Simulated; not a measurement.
# YbO

```
Yb O
1.0
     0.00000    2.43000    2.43000
     2.43000    0.00000    2.43000
     2.43000    2.43000    0.00000
Yb O
1 1
Direct
  0.00000 0.00000 0.00000
  0.50000 0.50000 0.50000
```

Atoms are numbered in the order listed.

The cell comes from COD entry 9008772, which wasn't checked; take it as a given geometry.

Semilocal functionals without a Hubbard term describe localised f shells poorly; where the shell is localised, the real material differs.

Spin–orbit coupling is left out, though it moves levels of the heavy atoms by tenths of an eV or more.

Methods: DFT, PBE, all-electron LAPW, scalar-relativistic; DFT, PBE, PAW with the program's default frozen-core files, scalar-relativistic.

For LAPW: a Γ-centred 13×13×13 k mesh, Fermi–Dirac smearing of 0.05 eV, basis error target 0.25 meV/atom, no spin polarisation. PAW takes a cutoff of 420 eV at this cell. The runs share mesh, smearing and spin set-up. Values come from LAPW unless marked.

- Density of states at the Fermi level (0.2 eV bin): 0.31 states/eV per cell
- Bader charges (from the PAW run): Yb1 +1.48, O2 -1.48 e
- Pressure at this cell: -2.61 GPa
- Volume per atom: 14.35 Å³

(1) Predict this quantity. Löwdin charges (with 0.03 e of the cell spilling out of the atomic basis, so their sizes and signs hang on that basis).

(2) Give the computed value. Band gap.

Answers

(1) Yb1 0.52, O2 -0.49 e.

(2) None at this level of theory (metallic, semimetallic, or a small gap that the functional closes).

Of two timed runs behind this (inputs of 2 atoms), the shorter took 15 s of wall time and the longer 47 s, on one thread (processor not recorded). The program was a development build.
